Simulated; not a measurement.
# LaC2 (I4/mmm): single point with PBE

Aim: the single point of LaC2 with PBE.

All numbers are computed with an electronic-structure code; they aren't measurements. Logs are shortened: lines on timing, memory, paths and dates and some standing lists are left out, and cuts for length are marked.

### Step 1. Starting point

Symmetry: I4/mmm, No. 139, tetragonal system. The conventional cell has a = 3.934 Å, b = 3.934 Å, c = 6.572 Å, α = 90.00°, β = 90.00°, γ = 90.00°. Around La (site symmetry 4/mmm) lie 10 C at 2.65 to 2.85 Å. C (site symmetry 4mm) is surrounded by 1 C at 1.27 Å.

### Step 2. Single point, PBE

Contents of input.yaml:

```yaml
crystal:
  lattice:
    - [-1.967, 1.967, 3.286]
    - [1.967, -1.967, 3.286]
    - [1.967, 1.967, -3.286]
  atoms:
    - { symbol: La, position: [0.0, 0.0, 0.0] }
    - { symbol: C, position: [0.597, 0.597, 0.0] }
    - { symbol: C, position: [0.403, 0.403, 0.0] }
hamiltonian:
  xc: pbe
  pseudopotentials: { kind: paw }
kpoints:
  mp_grid: { grid: [10, 10, 10] }
scf:
  occupations: { method: gaussian, width: 0.028 }
output:
  forces: true
  stress: true
  eigenvalues: true
```

Potentials or basis: built-in PAW.

Launch:

```
$ dft run input.yaml --threads 2 --pin off --max-ram 5632MiB --backend cpu --events-out ev --progress --plain --runs-dir out
```

The program printed:

```text
Warning: RAYON_NUM_THREADS=2 ignored (pool sized by the plan → 2); use --threads N
Engine: dft, x86_64-unknown-linux-gnu
Pseudopotentials: kind: paw
Pseudopotential: La, paw, valence charge 11, recommended cutoff 420 eV (normal), La.paw
Pseudopotential: C, paw, valence charge 4, recommended cutoff 420 eV (normal), C.paw
Functional definition: PBE
  parameter kappa = 0.804
  parameter beta = 0.06672455060314922
  exchange = pbe_x(kappa = kappa, mu = beta*pi^2/3)
  correlation = pbe_c(beta = beta)
Crystal: 3 atoms, lattice volume = 50.855 Å³
Basis set: ecut = 420 eV, 1007 PW (Γ), exchange–correlation on 60×60×60 points (8 copies of the dense FFT grid, shifted against one another)
Bands: 14, of which v1, the nominal top of the filled ones, is band 10 counted from 1 (9 counted from 0)
Symmetry: 16 space group operations
Space group: I4/mmm (ITA 139), of the structure as read, at distance tolerance 3.7e-5 Å
k-points: 102 of 1000
Non-local potential: La, projectors of the file, l = 0: 3, l = 1: 2, l = 2: 2, l = 3: 3
Non-local potential: C, projectors of the file, l = 0: 2, l = 1: 2, l = 2: 1
PAW form: soft (Blöchl's): semilocal exchange-correlation on the pseudo side does not see the compensation charge
PAW one-centre angular grid: La, 590 points (default); XC on 64 Gauss nodes
PAW one-centre angular grid: C, 110 points (default); XC on 64 Gauss nodes
Initial density: superposition of atomic densities (neutral atoms: chi_scale 0, normalization atom), corrected by the library's trained network
Initial wavefunctions: pseudopotential atomic-orbital guess
Functional: x = pbe(κ = 0.804, μ = 0.2195149727645171), c = pbe(β = 0.06672455060314922)
SCF iter   1: F=—  HF=-6752.450522 eV  |F-HF|=—  |Δ(HF+E_count)|=         —  Δρ=2.66e-3  dr2=6.36e-3  ethr=1.77e-3  ⟨swp⟩=4.4  Hψ=6856  notcnv=0
preconditioner: auto → Kerker (q_TF=auto, 2.315 Å⁻¹)  [metal: Δε(μ)=0.012 eV  Ē_g=11.378 eV  σ=0.028 eV  W_gap=0.24  n_scr=14 (ndim 8)  ℏωp=21.5 eV  f_vac=0.000  D(μ)=1.87/eV (n_scr^D=14)]
SCF iter   2: F=—  HF=-6752.450765 eV  |F-HF|=—  |Δ(HF+E_count)|=   2.43e-4  Δρ=1.25e-3  dr2=1.17e-3  ethr=3.35e-5  ⟨swp⟩=2.7  Hψ=3391  notcnv=0  defer=42
SCF iter   3: F=—  HF=-6752.451431 eV  |F-HF|=—  |Δ(HF+E_count)|=   6.66e-4  Δρ=4.69e-4  dr2=1.24e-4  ethr=6.14e-6  ⟨swp⟩=2.0  Hψ=2171  notcnv=0  defer=42
SCF iter   4: F=—  HF=-6752.451467 eV  |F-HF|=—  |Δ(HF+E_count)|=   3.58e-5  Δρ=8.20e-5  dr2=3.79e-6  ethr=6.55e-7  ⟨swp⟩=2.6  Hψ=2540  notcnv=0  defer=42
SCF iter   5: F=—  HF=-6752.451468 eV  |F-HF|=—  |Δ(HF+E_count)|=   9.58e-7  Δρ=2.43e-5  dr2=3.90e-7  ethr=2.00e-8  ⟨swp⟩=2.5  Hψ=2251  notcnv=0  defer=42
SCF iter   6: F=-6752.451468 eV  HF=-6752.451468 eV  |F-HF|=8.37e-9  |Δ(HF+E_count)|=   1.75e-7  Δρ=5.94e-6  dr2=2.32e-8  ethr=5.26e-10  ⟨swp⟩=7.0  Hψ=7004  notcnv=0
SCF 1 converged in 6 iterations: F = -6752.451468 eV  dr2 = 2.32e-8
SCF converged after 6 iterations
Free energy (F): -6752.451468 eV
Harris-Foulkes:  -6752.451468 eV  (|F-HF|=8.37e-9)
Internal energy: -6752.450704 eV  (E = F + TS)
E sigma→0 (E₀):  -6752.451086 eV
Entropy (-TS):   -0.000764 eV (-0.255 meV/atom)
Fermi energy:    10.495713 eV
--- Per-component energies (eV) ---
  E_band       = -27.954208
  E_kinetic    = 366.333313
  E_local      = -515.259693  (includes V_loc(G=0)·N_el)
  E_nonlocal   = 152.024877
  E_hartree    = 155.458384
  E_xc         = -234.569630
  E_vxc        = -265.280498  (∫ρ·V_xc dr)
  E_paw        = -5614.687698  (= ΣΔE_a)
  E_vpaw       = -76.688075  (= ΣTr[D̂ρ^β])
  E_aug_tail   = 0.000013  (compensation charges beyond the density's cutoff)
  E_ewald      = -1061.750269
  E_smearing   = -0.000764  (= −TS)
  E_closure    = 0.000000  (closes the sum)
  Σ components = -6752.451468   (vs F -6752.451468, Δ=0.00e0)
--- Forces (eV/Å), atoms counted from 1 ---
  atom   1  La     0.00000000     0.00000000     0.00000000
  atom   2  C      0.00000000    -0.00000000     1.26510449
  atom   3  C      0.00000000    -0.00000000    -1.26510449
  max |Σ_I F_I| component: 4.86e-17 eV/Å
--- Stress (GPa, compression-positive) ---
        0.881744       0.000000       0.000000
        0.000000       0.881744      -0.000000
        0.000000      -0.000000       4.913376
  P = ⅓ Tr σ = 2.2256 GPa (22.256 kbar)
--- Band table (eV; the first three rows and the last of 102) ---
  k-point 0: bands = ["-22.0599", "-5.5926", "-5.5926", "-5.4396", "-4.4162", "5.5079", "5.6513", "7.1746", "7.1746", "10.4334", "10.4334", "11.0328", "12.3084", "12.9042"]
  k-point 1: bands = ["-22.0483", "-5.9172", "-5.6380", "-5.4595", "-4.0396", "5.4287", "5.6649", "6.7176", "7.1325", "10.0912", "10.8339", "11.3850", "12.4740", "12.8801"]
  k-point 2: bands = ["-22.0182", "-6.3166", "-5.7550", "-5.5124", "-3.6203", "5.3062", "5.5529", "6.3789", "7.0945", "9.4320", "11.7275", "12.0918", "12.7032", "12.7372"]
  k-point 101: bands = ["-21.9988", "-6.1529", "-5.7491", "-5.7491", "-4.3374", "5.0231", "7.0017", "7.0017", "7.7327", "9.7878", "12.7024", "12.7184", "12.7552", "12.7552"]
```

Run time: 1.8 s. Hardware: 2 threads of Intel Xeon Platinum 8375C at 2.90GHz (Ice Lake), shared host; peak memory 0.4 GiB.

What came out:

- Free energy: -6752.4515 eV
- Pressure: 2.2 GPa
- Largest force: 1.265 eV/Å
- Band gap on the k mesh: none (metal or under the smearing width)

Forces in eV/Å, atoms in the order of the input:
```
La   0.000  0.000  0.000
C    0.000  0.000  1.265
C    0.000  0.000 -1.265
```

Caveat: forces of over 1 eV/Å show positions far from the minimum, so gaps and moduli don't describe the material at rest. The run has no spin-orbit coupling, so splittings on La are missing.
